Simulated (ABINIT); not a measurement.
WN2, 3 atoms in the cell. The typed cell holds 3 atoms: a = 5.716 Å, b = 5.716 Å, c = 5.716 Å, α = 29.29°, β = 29.29°, γ = 29.29°.  The cell isn't the ideal one: atoms moved at random, drawn with an rms of 0.05 Å.

* Program: ABINIT 10.8.3 (patched build)
* Task: single point
* Functional: PBE
* Potentials or basis: JTH PAW PBE v2.0
* Cutoff: 707 eV
* k mesh: 11 × 11 × 11
* Occupations: fermi-dirac, width 0.05 eV
* Spin: no spin polarisation
* Fine-grid cutoff: 1306.15 eV
* Exchange and correlation inside the PAW spheres: full angular mesh (pawxcdev 0, this build's default; the released program takes 1)

Potentials or basis: JTH PAW PBE v2.0.

Launch:

```bash
$ abinit run.abi > log 2>&1
```

Hardware: 1 thread of Arm Neoverse V1, on a shared host.

**Question.** How long does it take, and how much memory?

**Answer.** Wall time 36 min on 1 thread of Arm Neoverse V1, on a shared host, peak memory 0.81 GiB. Counts: scf iterations 17, mpi ranks 1, k points 666, bands 16, plane waves 1710.
